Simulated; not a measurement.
Runs of the program on TiSi. It takes space group Amm2 (No. 38, orthorhombic). Conventional cell: a = 3.799 Å, b = 3.613 Å, c = 4.279 Å, α = 90.00°, β = 90.00°, γ = 90.00°. Ti (site symmetry mm2) is surrounded by 8 Si at 2.62 to 2.90 Å and 4 Ti at 2.80 Å. Around Si (site symmetry mm2) lie 8 Ti at 2.62 to 2.90 Å and 4 Si at 2.80 Å. The cell comes from a database or a generator and needn't be the stable form of this composition.

```tsv
task	level	cell	k mesh	smearing	atoms under strain	gap on the mesh (eV)	pressure (GPa)	relaxed volume (Å³/atom)	largest force (eV/Å)
phonons	LDA	as given	5 × 7 × 7	fermi-dirac 0.05 eV	-	none	-	-	-
relaxation of cell and atoms	BLYP+D4	relaxed	7 × 10 × 10	fermi-dirac 0.05 eV	-	none	0.0	(a)	-
elastic constants	LDA	as given	5 × 7 × 7	fermi-dirac 0.05 eV	relaxed	none	-8.2	-	-
phonons	PBE	as given	5 × 7 × 7	fermi-dirac 0.05 eV	-	none	-	-	-
relaxation of cell and atoms	BLYP+D3(BJ)	relaxed	7 × 10 × 10	fermi-dirac 0.05 eV	-	none	0.0	13.58	-
single point	PBE	as given	7 × 10 × 10	gaussian 0.029 eV	-	none	-0.1	-	0.05
single point	PBE	as given	7 × 10 × 10	gaussian 0.03 eV	-	none	-0.1	-	0.05
```

Alike in all rows: potentials or basis built-in PAW; no spin polarisation; cutoff (eV) 420.

**Question.** Fill in the values left out.

**Answer.** (a) 14.49.

Caveats: the PAW data sets come from PBE, with cores solved anew for the run's functional, which leaves a small shift of forces and pressure (some runs); the plane-wave basis is chosen anew once the cell has moved, so the energies of steps on either side of that aren't comparable (some runs); pairwise dispersion overbinds metals, which lowers pressure and volume (some runs); the cell is more than 3 GPa from zero pressure, which shifts response properties (some runs); elastic constants of metals need much finer meshes, so these are rough (some runs).

A gap of «none» marks a metal or a gap under the smearing width.

Wall times: PBE single point (2 runs, 2 atoms), 1.8 to 2.4 s each; PBE phonon run, 4.7 s; LDA phonon run, 4.8 s; BLYP+D3(BJ) cell relaxation (2 atoms), 16 s; BLYP+D4 cell relaxation (2 atoms), 17 s; LDA elastic-constant run (2 atoms), 25 s. They ran on 2 threads of Arm Neoverse V2. Launch command: `dft run input.yaml --threads 2 --pin off --max-ram 5632MiB --backend cpu --events-out ev --progress --plain --runs-dir out`. Each time covers all that its run computed. The hosts were shared with other jobs. The program was a development build.
